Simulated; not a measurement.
NiI2:

```xyz
3
Lattice="1.9460 1.1235 6.5447 -1.9460 1.1235 6.5447 0.0000 -2.2470 6.5447" Properties=species:S:1:pos:R:3 pbc="T T T"
I     0.0000    0.0000   14.7255
I     0.0000    0.0000    4.9085
Ni    0.0000    0.0000    0.0000
```

Program: an electronic-structure code. Alike in all runs: spin collinear, ferromagnetic start; cell as given; k mesh 8 × 8 × 8; smearing fermi-dirac 0.05 eV; basis error allowed 0.002 eV/atom.

Q: Order these runs on this cell by their band gap on the k mesh, lowest first.
A. level PBEsol+U; potentials or basis all-electron LAPW, scalar-relativistic; U Ni d U = 8 eV; cutoff (eV) 224
B. level PBEsol+U; potentials or basis all-electron LAPW, scalar-relativistic; U Ni d U = 2 eV; cutoff (eV) 224
C. level PBEsol+U; potentials or basis all-electron LAPW, scalar-relativistic; U Ni d U = 4 eV; cutoff (eV) 224
D. level PBEsol+U; potentials or basis all-electron LAPW, scalar-relativistic; U Ni d U = 6 eV; cutoff (eV) 224
E. level PBEsol; potentials or basis all-electron LAPW, non-relativistic; cutoff (eV) 223

A: E (metal), B (0.21 eV), C (0.53 eV), D (0.90 eV), A (1.35 eV).

Caveats: spin-orbit coupling is left out, which moves the levels of the heavy elements; the magnetic state may not be the lowest (some runs); U is the effective U less J, on atomic orbitals that reach past the spheres (some runs); relativity is left out, which matters for the heavier elements (some runs); semilocal functionals often make such compounds metallic where correlation or magnetic order opens a gap, which also shifts bond lengths (some runs).

A k mesh can miss the band edges.

Run times: 5 timed runs behind this (inputs of 3 atoms) took 33 s to 1.7 min of wall time each (median 44 s), on 4 threads of Arm Neoverse V1. For example: PBEsol band structure, 33 s. Launch command: `dft run input.yaml --threads 4 --pin off --max-ram 12288MiB --backend cpu --events-out ev --progress --plain --runs-dir out`. The hosts were shared with other jobs. The program was a development build.
